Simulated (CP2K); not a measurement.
# KBr at PBE/SZV: moving one setting at a time

Aim: start from a run with usual settings and see what each changed setting does to the results.

Method: PBE/SZV, atoms fixed, no spin polarisation, in CP2K 2026.2.

## Step 1: Starting point

The structure is cubic, space group Pm-3m (No. 221). The conventional cell has a = 3.976 Å, b = 3.976 Å, c = 3.976 Å, α = 90.00°, β = 90.00°, γ = 90.00°. Around K (site symmetry m-3m) lie 8 Br at 3.44 Å. Br (site symmetry m-3m) has 8 K at 3.44 Å as nearest neighbours.

Structure file:

```cif
data_structure
_symmetry_space_group_name_H-M 'Pm-3m'
_symmetry_Int_Tables_number 221
_cell_length_a 3.9759
_cell_length_b 3.9759
_cell_length_c 3.9759
_cell_angle_alpha 90.000
_cell_angle_beta 90.000
_cell_angle_gamma 90.000
_cell_volume 62.85
loop_
_atom_site_label
_atom_site_type_symbol
_atom_site_symmetry_multiplicity
_atom_site_Wyckoff_symbol
_atom_site_fract_x
_atom_site_fract_y
_atom_site_fract_z
_atom_site_occupancy
K1 K 1 a 0.00000 0.00000 0.00000 1
Br1 Br 1 b 0.50000 0.50000 0.50000 1
```

The structure type (database structure) is imposed and need not be the compound's stable one.

## Step 2: The reference run

A small atomic basis brings errors of its own in gap and pressure, and the grid adds noise to the pressure.

run.inp reads:

```
&GLOBAL
 PROJECT run
 RUN_TYPE ENERGY_FORCE
 PRINT_LEVEL LOW
&END GLOBAL
&FORCE_EVAL
 METHOD QS
 STRESS_TENSOR ANALYTICAL
 &DFT
  BASIS_SET_FILE_NAME BASIS_MOLOPT
  POTENTIAL_FILE_NAME GTH_POTENTIALS
  &QS
   EXTRAPOLATION USE_GUESS
  &END QS
  &MGRID
   CUTOFF 500
   REL_CUTOFF 50
  &END MGRID
  &XC
   &XC_FUNCTIONAL PBE
   &END XC_FUNCTIONAL
  &END XC
  &KPOINTS
   SCHEME MONKHORST-PACK 5 5 5
   SYMMETRY F
   FULL_GRID F
  &END KPOINTS
  &SCF
   ADDED_MOS 8
   EPS_SCF 1e-6
   MAX_SCF 80
   &DIAGONALIZATION
   &END DIAGONALIZATION
   &MIXING
    METHOD BROYDEN_MIXING
    ALPHA 0.3
   &END MIXING
   &SMEAR
    METHOD FERMI_DIRAC
    ELECTRONIC_TEMPERATURE [K] 232
   &END SMEAR
   &PRINT
    &ITERATION_INFO
    &END ITERATION_INFO
   &END PRINT
  &END SCF
  &PRINT
   &BAND_STRUCTURE
    FILE_NAME bands.bs
    ADDED_MOS 6
    &KPOINT_SET
     UNITS B_VECTOR
     SPECIAL_POINT 0.00000000 0.00000000 0.00000000
     NPOINTS 0
    &END KPOINT_SET
    &KPOINT_SET
     UNITS B_VECTOR
     SPECIAL_POINT 0.00000000 0.50000000 0.00000000
     NPOINTS 0
    &END KPOINT_SET
    &KPOINT_SET
     UNITS B_VECTOR
     SPECIAL_POINT 0.50000000 0.50000000 0.00000000
     NPOINTS 0
    &END KPOINT_SET
    &KPOINT_SET
     UNITS B_VECTOR
     SPECIAL_POINT 0.50000000 0.50000000 0.50000000
     NPOINTS 0
    &END KPOINT_SET
    &KPOINT_SET
     UNITS B_VECTOR
     SPECIAL_POINT 0.00000000 0.50000000 0.50000000
     NPOINTS 0
    &END KPOINT_SET
   &END BAND_STRUCTURE
  &END PRINT
 &END DFT
 &SUBSYS
  &CELL
   A 3.97586907 0.00000000 0.00000000
   B 0.00000000 3.97586907 0.00000000
   C 0.00000000 -0.00000000 3.97586907
  &END CELL
  &COORD
   SCALED
   K 0.00000000 -0.00000000 -0.00000000
   Br 0.50000000 0.50000000 0.50000000
  &END COORD
  &KIND K
   BASIS_SET SZV-MOLOPT-SR-GTH
   POTENTIAL GTH-PBE
  &END KIND
  &KIND Br
   BASIS_SET SZV-MOLOPT-SR-GTH
   POTENTIAL GTH-PBE
  &END KIND
 &END SUBSYS
 &PRINT
  &STRESS_TENSOR
  &END STRESS_TENSOR
  &FORCES
  &END FORCES
 &END PRINT
&END FORCE_EVAL
```

On the command line:

```
cp2k.psmp -i run.inp
```

Standard output (excerpt; [...] marks lines left out):

```text
[...]
 CP2K| version string:                                       CP2K version 2026.2
[...]
                             - Atoms:                                          2
[...]
                             - Spherical basis functions:                      9
[...]
 Number of electrons:                                                         16
[...]
     1 NoMix/Diag. 0.30E+00    0.2     0.90049531       -41.8162028835 -4.18E+01
[...]
    10 Broy./Diag. 0.30E+00    0.2     0.00000007       -41.7524319630 -2.40E-06
  *** SCF run converged in    10 steps ***
[...]
  Overlap energy of the core charge distribution:               0.00000000000000
  Self energy of the core charge distribution:                -84.76948492805039
  Core Hamiltonian energy:                                     20.30017619341650
  Hartree energy:                                              29.84545081349239
  Exchange-correlation energy:                                 -7.12857404190317
  Electronic entropic energy:                                  -0.00000000000000
  Fermi energy:                                                 0.19899270066391
  Total energy:                                               -41.75243196304469
  Total energy (extrapolated to T->0):                        -41.75243196304469
[...]
 ENERGY| Total FORCE_EVAL ( QS ) energy [hartree]            -41.752432134573368
 FORCES| Atomic forces [hartree/bohr]
 FORCES|   Atom     x               y               z               |f|
 FORCES|      1  4.44859593E-09  4.44861849E-09  4.44861290E-09   7.70521699E-09
 FORCES|      2 -1.01685337E-10 -1.01707035E-10 -1.01695338E-10   1.76142472E-10
 FORCES| Sum     4.34691060E-09  4.34691145E-09  4.34691756E-09
 FORCES| Total atomic force                                       7.52907452E-09
 STRESS| Analytical stress tensor [bar]
 STRESS|                        x                   y                   z
 STRESS|      x        2.60015072225E+04   1.57125042929E-03   1.57125002475E-03
 STRESS|      y        1.57125042929E-03   2.60015072225E+04   1.57125147831E-03
 STRESS|      z        1.57125002475E-03   1.57125147831E-03   2.60015072225E+04
 STRESS| 1/3 Trace                                             2.60015072225E+04
 STRESS| Determinant                                           1.75790568245E+13
[...]
```

Run time: 3.2 s. Hardware: 2 threads of Arm Neoverse V1, shared host; peak memory 0.23 GiB.

Gap 3.20 eV; pressure 2.6 GPa.

## Step 3: Change: KPOINTS = 4x4x4

Changes to run.inp since step 2:

```diff
@@ -23,3 +23,3 @@
   &KPOINTS
-   SCHEME MONKHORST-PACK 5 5 5
+   SCHEME MONKHORST-PACK 4 4 4
    SYMMETRY F
```

On the command line:

```
cp2k.psmp -i run.inp
```

Standard output (excerpt; [...] marks lines left out):

```text
[...]
 CP2K| version string:                                       CP2K version 2026.2
[...]
                             - Atoms:                                          2
[...]
                             - Spherical basis functions:                      9
[...]
 Number of electrons:                                                         16
[...]
     1 NoMix/Diag. 0.30E+00    0.2     2.01357424       -41.8162028835 -4.18E+01
[...]
    10 Broy./Diag. 0.30E+00    0.2     0.00000008       -41.7529129628 -2.46E-06
  *** SCF run converged in    10 steps ***
[...]
  Overlap energy of the core charge distribution:               0.00000000000000
  Self energy of the core charge distribution:                -84.76948492805039
  Core Hamiltonian energy:                                     20.29587151790815
  Hartree energy:                                              29.84801969754787
  Exchange-correlation energy:                                 -7.12731925025549
  Electronic entropic energy:                                  -0.00000000000000
  Fermi energy:                                                 0.16121857320152
  Total energy:                                               -41.75291296284986
  Total energy (extrapolated to T->0):                        -41.75291296284986
[...]
 ENERGY| Total FORCE_EVAL ( QS ) energy [hartree]            -41.752913141852069
 FORCES| Atomic forces [hartree/bohr]
 FORCES|   Atom     x               y               z               |f|
 FORCES|      1  4.44607456E-09  4.44609691E-09  4.44608563E-09   7.70084632E-09
 FORCES|      2 -1.01624276E-10 -1.01646463E-10 -1.01631767E-10   1.76035545E-10
 FORCES| Sum     4.34445028E-09  4.34445045E-09  4.34445386E-09
 FORCES| Total atomic force                                       7.52481078E-09
 STRESS| Analytical stress tensor [bar]
 STRESS|                        x                   y                   z
 STRESS|      x        2.58005287704E+04   1.57063744835E-03   1.57063664270E-03
 STRESS|      y        1.57063744835E-03   2.58005287705E+04   1.57063792020E-03
 STRESS|      z        1.57063664270E-03   1.57063792020E-03   2.58005287705E+04
 STRESS| 1/3 Trace                                             2.58005287705E+04
 STRESS| Determinant                                           1.71745679340E+13
[...]
```

Wall time 2.8 s (2 threads of Arm Neoverse V1, shared host); peak memory 0.23 GiB.

Against the reference run the gap moves by +0.01 eV and the energy by -6.5 meV/atom.

## Step 4: Change: CUTOFF = 280

Changes to run.inp since step 3:

```diff
@@ -15,3 +15,3 @@
   &MGRID
-   CUTOFF 500
+   CUTOFF 280
    REL_CUTOFF 50
@@ -23,3 +23,3 @@
   &KPOINTS
-   SCHEME MONKHORST-PACK 4 4 4
+   SCHEME MONKHORST-PACK 5 5 5
    SYMMETRY F
```

On the command line:

```
cp2k.psmp -i run.inp
```

Standard output (excerpt; [...] marks lines left out):

```text
[...]
 CP2K| version string:                                       CP2K version 2026.2
[...]
                             - Atoms:                                          2
[...]
                             - Spherical basis functions:                      9
[...]
 Number of electrons:                                                         16
[...]
     1 NoMix/Diag. 0.30E+00    0.2     0.90049331       -41.8162029558 -4.18E+01
[...]
    10 Broy./Diag. 0.30E+00    0.2     0.00000007       -41.7524326124 -2.38E-06
  *** SCF run converged in    10 steps ***
[...]
  Overlap energy of the core charge distribution:               0.00000000000000
  Self energy of the core charge distribution:                -84.76948492805039
  Core Hamiltonian energy:                                     20.30017877564338
  Hartree energy:                                              29.84544854737769
  Exchange-correlation energy:                                 -7.12857500733549
  Electronic entropic energy:                                  -0.00000000000000
  Fermi energy:                                                 0.19899928171840
  Total energy:                                               -41.75243261236479
  Total energy (extrapolated to T->0):                        -41.75243261236479
[...]
 ENERGY| Total FORCE_EVAL ( QS ) energy [hartree]            -41.752432792669921
 FORCES| Atomic forces [hartree/bohr]
 FORCES|   Atom     x               y               z               |f|
 FORCES|      1  1.13131435E-09  1.13133399E-09  1.13132250E-09   1.95950998E-09
 FORCES|      2 -1.82861018E-11 -1.83078193E-11 -1.82979108E-11   3.16918177E-11
 FORCES| Sum     1.11302825E-09  1.11302617E-09  1.11302459E-09
 FORCES| Total atomic force                                       1.92781816E-09
 STRESS| Analytical stress tensor [bar]
 STRESS|                        x                   y                   z
 STRESS|      x        2.60088000910E+04   5.06547215864E-04   5.06545965084E-04
 STRESS|      y        5.06547215864E-04   2.60088000910E+04   5.06547393754E-04
 STRESS|      z        5.06545965084E-04   5.06547393754E-04   2.60088000910E+04
 STRESS| 1/3 Trace                                             2.60088000910E+04
 STRESS| Determinant                                           1.75938526257E+13
[...]
```

Wall time 2.5 s (2 threads of Arm Neoverse V1, shared host); peak memory 0.2 GiB.

Against the reference run the gap moves by 0.00 eV and the energy by 0.0 meV/atom.

## Step 5: Change: XC_FUNCTIONAL = OLYP

Changes to run.inp since step 4:

```diff
@@ -15,3 +15,3 @@
   &MGRID
-   CUTOFF 280
+   CUTOFF 500
    REL_CUTOFF 50
@@ -19,3 +19,3 @@
   &XC
-   &XC_FUNCTIONAL PBE
+   &XC_FUNCTIONAL OLYP
    &END XC_FUNCTIONAL
```

On the command line:

```
cp2k.psmp -i run.inp
```

Standard output (excerpt; [...] marks lines left out):

```text
[...]
 CP2K| version string:                                       CP2K version 2026.2
[...]
                             - Atoms:                                          2
[...]
                             - Spherical basis functions:                      9
[...]
 Number of electrons:                                                         16
[...]
     1 NoMix/Diag. 0.30E+00    0.2     0.93105261       -41.8231228711 -4.18E+01
[...]
    10 Broy./Diag. 0.30E+00    0.2     0.00000014       -41.7775898634 -3.96E-06
  *** SCF run converged in    10 steps ***
[...]
  Overlap energy of the core charge distribution:               0.00000000000000
  Self energy of the core charge distribution:                -84.76948492805039
  Core Hamiltonian energy:                                     20.36447278727923
  Hartree energy:                                              29.80161828725789
  Exchange-correlation energy:                                 -7.17419600990629
  Electronic entropic energy:                                  -0.00000000000000
  Fermi energy:                                                 0.21497981921326
  Total energy:                                               -41.77758986341956
  Total energy (extrapolated to T->0):                        -41.77758986341956
[...]
 ENERGY| Total FORCE_EVAL ( QS ) energy [hartree]            -41.777590089511740
 FORCES| Atomic forces [hartree/bohr]
 FORCES|   Atom     x               y               z               |f|
 FORCES|      1  4.18285317E-09  4.18286361E-09  4.18285135E-09   7.24491919E-09
 FORCES|      2 -1.38980233E-10 -1.38995750E-10 -1.38986973E-10   2.40733675E-10
 FORCES| Sum     4.04387294E-09  4.04386786E-09  4.04386437E-09
 FORCES| Total atomic force                                       7.00418551E-09
 STRESS| Analytical stress tensor [bar]
 STRESS|                        x                   y                   z
 STRESS|      x        4.89331064923E+04   1.49920761213E-03   1.49920694009E-03
 STRESS|      y        1.49920761213E-03   4.89331064923E+04   1.49920726156E-03
 STRESS|      z        1.49920694009E-03   1.49920726156E-03   4.89331064924E+04
 STRESS| 1/3 Trace                                             4.89331064923E+04
 STRESS| Determinant                                           1.17167823552E+14
[...]
```

Wall time 3.1 s (2 threads of Arm Neoverse V1, shared host); peak memory 0.23 GiB.

Totals of another method or basis aren't compared here.

(Continued in part 2 of 2.)
